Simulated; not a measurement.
# TaRu (P4/mmm), clamped-ion strain scan

Level of theory: DFT r2SCAN, scalar-relativistic, plane waves, PAW. The runs took a 500 eV cutoff, a Γ-centred 20×20×18 mesh and Gaussian smearing (0.15 eV). Spin–orbit coupling is left out, which can shift energies with elements as heavy as these. No spin polarisation. Energies are free energies at this smearing, counted from the undisturbed cell; pressure is positive in compression.

Reference structure (relaxed at this level; with this scan's settings it stands at 0.1 GPa; it needn't be the usual structure):

```
Ta Ru
1.0
     3.04340    0.00000    0.00000
     0.00000    3.04340    0.00000
     0.00000    0.00000    3.39360
Ta Ru
1 1
Cartesian
  1.5217 1.5217 1.6968
  0.0000 0.0000 0.0000
```

The cell is strained by ε times the Voigt pattern (0, 0, 0, 1, 0, 0) (xx, yy, zz, yz, xz, xy; engineering shear) with fractional coordinates fixed. The cell is metallic on the mesh throughout.

Task: Over the sampled range (-0.0600 to 0.0450), is the undisturbed cell the lowest point?

Result: Yes, every other sampled point lies higher.

The scan:

```csv
ε,ΔE (meV/atom)
-0.0600,12.6
-0.0300,3.1
0.0000,0.0
0.0150,0.8
0.0450,7.0
```

Cost: 5 runs of about 22 core-minutes in all, on Arm Neoverse N1 (shared hosts).